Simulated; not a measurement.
# 17O NMR of the central transition in AlHO2

Cell: a Materials Project structure (computed, not necessarily an observed phase) whose atoms were relaxed with PBE, the cell held.

Space group Pnma (No. 62); a = 9.3871, b = 2.8380, c = 4.3860 Å.

| site | Wyckoff | site symmetry | x | y | z |
| --- | --- | --- | --- | --- | --- |
| Al | 4c | .m. | 0.3573 | 0.2500 | 0.4497 |
| H | 4c | .m. | 0.5931 | 0.2500 | 0.0855 |
| O9 | 4c | .m. | 0.6962 | 0.2500 | 0.7997 |
| O13 | 4c | .m. | 0.5553 | 0.2500 | 0.3027 |

One atom of each set is listed.

The numbers come from a DFT calculation (PBE, plane waves and PAW (field gradients read without the response of the frozen cores, which leaves them typically 4 to 6 % off), scalar-relativistic, 420 eV cutoff, Γ-centred 3×8×5 k-points, Fermi–Dirac smearing 0.02 eV).

17O has I = 5/2 and Q = -25.58 mb (Pyykkö 2018); at 7.05 T its Larmor frequency is ν₀ = 40.7 MHz. Only the quadrupole interaction is simulated: positions count from each site's isotropic chemical shift, and shift anisotropy, dipolar and J coupling are left out, though they dominate static lines narrower than about 10 kHz.

Problem. What does the 17O spectrum (static powder) show for each site?

Solution. 

```
site                                         first shell  C_Q (MHz)     η  P_Q (MHz)  δ_QIS (ppm)  breadth (kHz)
  O9        3 Al at 1.86–1.87 Å; also 3 H at 1.58–2.61 Å       1.77  0.56       1.86        -12.5           3.61
 O13  1 H at 1.02 Å, 3 Al at 1.97 Å; also 1 Al at 3.04 Å      -4.92  0.12       4.93        -87.9           20.6
```

δ_QIS = −(ν_Q²/30ν₀²)[I(I+1) − 3/4](1 + η²/3) × 10⁶ ppm with ν_Q = 3|C_Q|/[2I(2I−1)]; it falls as 1/B₀² in ppm, and the breadth as 1/B₀ in kHz.

At O9 V_zz stands upright on the plane through its three neighbours (within 5°). At O13 V_zz points along its shortest bond, to H (within 3°).

At this cell the PBE pressure is 6 GPa, so with PBE the cell would grow if it were relaxed. The entry's cell may itself be off.

Time and hardware: the run behind this (16 atoms in its input) took 44 s of wall time on one thread of Intel Xeon Platinum 8488C (Sapphire Rapids), with a peak memory of 0.51 GiB. The command was `dft run input.yaml --threads 1 --pin off --max-ram 3072MiB --backend cpu --events-out ev --progress --plain --runs-dir out`. The host was shared with other jobs. The program was a development build.
